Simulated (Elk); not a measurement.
Structure from Materials Project entry mp-23197 (possibly hypothetical), not relaxed further.

A run on TlI: DFT, PBE, all-electron APW+lo, Dirac cores, scalar-relativistic bands (Elk 11.2.3 with local patches). The input:

```
tasks
  0
  110
  115

xctype
  20

rgkmax
  8.0

gmaxvr
  16.0

lmaxapw
  10

lmaxo
  7

lmaxi
  3

nrmtscf
  2.0

nempty
  8

epspot
  1e-06

epsengy
  1e-05

maxscl
  6

hmaxvr
  6.0

lradstp
  4

swidth
  0.0005

tforce
  .true.

sppath
  './'

avec
  8.00906434116 0.00000000000 0.00000000000
  0.00000000000 8.00906434116 0.00000000000
  0.00000000000 0.00000000000 8.00906434116

atoms
  2
  'Tl.in'
  1
  0.000000000000 0.000000000000 0.000000000000   0.000 0.000 0.000
  'I.in'
  1
  0.500000000000 0.500000000000 0.500000000000   0.000 0.000 0.000

ngridk
  6 6 6
```

Sphere radii set in the species files: Tl 2.80, I 2.60 bohr.

Total energy and RMS change of the potential by loop:

| loop | E (Ha) | RMS ΔV (Ha) |
| --- | --- | --- |
| 1 | -27408.240799 | – |
| 2 | -27409.174443 | 1.58e-01 |
| 3 | -27412.981792 | 1.43e-01 |
| 4 | -27412.157958 | 8.25e-02 |
| 5 | -27409.533525 | 2.96e-02 |
| 6 | -27408.372580 | – |

Messages:

```
Warning(rhonorm): total charge density incorrect for s.c. loop 1
 Calculated :    132.9067973
 Required   :    134.0000000
```

**Question.** Did this run give a result to trust?

**Answer.** No. The loop stopped after 6 iterations without meeting its targets: maxscl = 6 allows too few loops, and the change of the potential was still falling.

Cost: the Elk run behind this (2 atoms in its input) lasted 21 s of wall time on one thread (processor not recorded). Launch command: `OMP_NUM_THREADS=1 elk`.
